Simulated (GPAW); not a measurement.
Set up this calculation in GPAW 26.7.0, as an ASE script.

- Task: dielectric tensor
- Functional: PBE
- Potentials or basis: GPAW PAW data sets (gpaw-data 1.2.1)
- Cutoff: 450 eV
- Basis: pw
- k mesh: 7 × 7 × 7
- Occupations: fermi-dirac, width 0.001 eV
- Spin: no spin polarisation
- Response ecut: 80 eV
- Maxiter: 150
- Response k mesh: 20 × 20 × 20
- Response bands: 30
- Kernels: ["RPA", "Bootstrap", "LR0.2"]
- Coarser k mesh: 14 × 14 × 14

The system is SnS.

```
Sn S
1.0
     0.00000    2.90000    2.90000
     2.90000    0.00000    2.90000
     2.90000    2.90000    0.00000
Sn S
1 1
Direct
  0.50000 0.50000 0.50000
  0.00000 0.00000 0.00000
```

Measurements of this composition are mostly on another form, of space group No. 62.

One way to write it, as run:

run.py

```python
import numpy as np
from ase import Atoms
from ase.dft.bandgap import bandgap
from ase.io import write
from gpaw import GPAW, PW
from gpaw.response.df import DielectricFunction

atoms = Atoms(['Sn', 'S'],
              cell=[[0.0, 2.9, 2.9],
                    [2.9, 0.0, 2.9],
                    [2.9, 2.9, 0.0]],
              scaled_positions=[[0.5, 0.5, 0.5],
                                [0.0, 0.0, 0.0]],
              pbc=True)

calc = GPAW(mode=PW(450),
            xc='PBE',
            kpts={'size': (7, 7, 7), 'gamma': True},
            occupations={'name': 'fermi-dirac', 'width': 0.001},
            nbands=19,
            convergence={'density': 1e-06},
            maxiter=150,
            txt='gpaw.txt')
atoms.calc = calc
energy = atoms.get_potential_energy()
calc.write('gs.gpw')
write('result.traj', atoms)
print(f'Energy: {energy:.6f} eV')
print('Fermi level:', round(calc.get_fermi_level(), 4), 'eV')
print(f'Gap: {bandgap(calc)[0]:.4f} eV, direct: {bandgap(calc, direct=True)[0]:.4f} eV')

for size in [(14, 14, 14), (20, 20, 20)]:
    name = 'x'.join(str(n) for n in size)
    dense = calc.fixed_density(kpts={'size': size, 'gamma': True},
                               nbands=36, convergence={'bands': 30, 'eigenstates': 1e-7},
                               update_fermi_level=True, txt=f'dense-{name}.txt')
    dense.write(f'{name}.gpw', mode='all')
    df = DielectricFunction(f'{name}.gpw', frequencies=np.array([0.0]), hilbert=False, eta=0.001,
                            ecut=80, nbands=30, intraband=False, txt=f'df-{name}.txt')
    for xc in ['RPA', 'Bootstrap', 'LR0.2']:
        for direction in ['x', 'y', 'z', [0, 1, 1], [1, 0, 1], [1, 1, 0]]:
            e0, e = df.get_macroscopic_dielectric_constant(xc=xc, direction=direction)
            print(f'{name} {xc} {direction}: {e0:.4f} without, {e:.4f} with local fields')
```

Potentials or basis: GPAW PAW data sets (gpaw-data 1.2.1), pw.

Command:

```console
$ OMP_NUM_THREADS=1 python run.py
```

Wall time 3.6 min on 1 thread of Intel(R) Xeon(R) 6975P-C (Granite Rapids) (shared host), peak memory 0.59 GiB.
